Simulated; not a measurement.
# Telling polymorphs of TiGa₂O₅ apart by 47Ti

All values are calculated (DFT, PBE, plane waves and PAW, scalar-relativistic, 420 eV cutoff), not measured. Q(47Ti) = 302.0 mb, I = 5/2. The cells come from the Materials Project (computed, not necessarily observed phases), with the atoms as given. Forces reach 0.2 eV/Å in them. Spin–orbit coupling is left out.

(1) A calculated 47Ti parameter set reads: |C_Q| = 25.6 MHz, η = 0.94. Which structure does it belong to?
A. Cmcm, 16 atoms in the cell run; Ti site: 6 O at 1.86–2.17 Å
B. C2/c, 16 atoms in the cell run; Ti site: 6 O at 1.95–2.02 Å

Answers

(1) B. TiGa2O5 in C2/c gives |C_Q| = 25.6 MHz, η = 0.94; there Ti has 6 O at 1.95–2.02 Å. TiGa2O5 in Cmcm gives |C_Q| = 4.68 MHz, η = 0.52; there Ti has 6 O at 1.86–2.17 Å.

Of two timed runs behind this (inputs of 16 atoms), the shorter took 35 s of wall time and the longer 50 s, on one thread of Arm Neoverse V1 or Intel Xeon Platinum 8375C (Ice Lake). The hosts were shared, and the program was a development build.
